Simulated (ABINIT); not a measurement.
A run of ABINIT 10.8.3 (patched build) is set up as follows.

The input run.abi:

```
# Datasets: one volume each
ndtset 7
scalecart1 3*0.9795861087
scalecart2 3*0.9864848297
scalecart3 3*0.9932883884
scalecart4 3*1.0000000000
scalecart5 3*1.0066227096
scalecart6 3*1.0131594038
scalecart7 3*1.0196128224

# Pseudopotentials
pp_dirpath "./"
pseudos "Te.GGA_PBE-JTH.xml, In.GGA_PBE-JTH.xml"

# Structure
acell 14.6842807079 14.6842807079 14.6842807079
rprim
    -0.2878922254     0.8630988040     0.4149439976
     0.2878922254    -0.8630988040     0.4149439976
     0.2878922254     0.8630988040    -0.4149439976
ntypat 2
znucl 52 49
natom 5
typat 1 1 1 2 2
xred
     0.3709840000     0.0234335000     0.3475505000
     0.9731835000     0.9731835000     0.0000000000
     0.6758830000     0.0234335000     0.6524495000
     0.0787470000     0.2400540000     0.8386930000
     0.4013610000     0.2400540000     0.1613070000
chkprim 0
chksymtnons 0
tolsym 1.0e-6

# Plane-wave basis
ecut 22.0
pawecutdg 44.0
pawxcdev 0

# k points
kptopt 1
ngkpt 7 7 7
nshiftk 1
shiftk 0.0 0.0 0.0

# Exchange and correlation
ixc 11

# Bands and occupations
nband 27
occopt 3
tsmear 0.05 eV

# SCF cycle
nstep 100
tolvrs 1.0e-9

# Output
iomode 3
prtwf 0
prtden 0
prteig 0
prtebands 0
enunit 1
```

Potentials or basis: JTH PAW PBE v2.0.

Launch:

```sh
$ mpirun --bind-to none -np 4 abinit run.abi > log 2>&1
```

What does it give for the pressure derivative of the bulk modulus?

4.8.

Estimate the bulk modulus at fixed shape and positions.

34 GPa.

Energy against volume, from the lowest point:
```csv
volume (Å³/atom),energy (meV/atom)
36.380,17.27
37.154,7.50
37.928,1.90
38.702,0.00
39.476,1.40
40.250,5.75
41.024,12.71
```

Caveat: pressures at fixed basis lie under the slope of the energies; the cell was scaled at fixed shape and fractional positions, which overstates the stiffness of a crystal with free parameters, most of all of layers and chains. Spin-orbit coupling is left out, which matters for the levels of Te.

Run time: the PBE equation of state behind this (5 atoms in its input) needed 24 min on 4 MPI ranks of Arm Neoverse V1. The host was shared with other jobs.
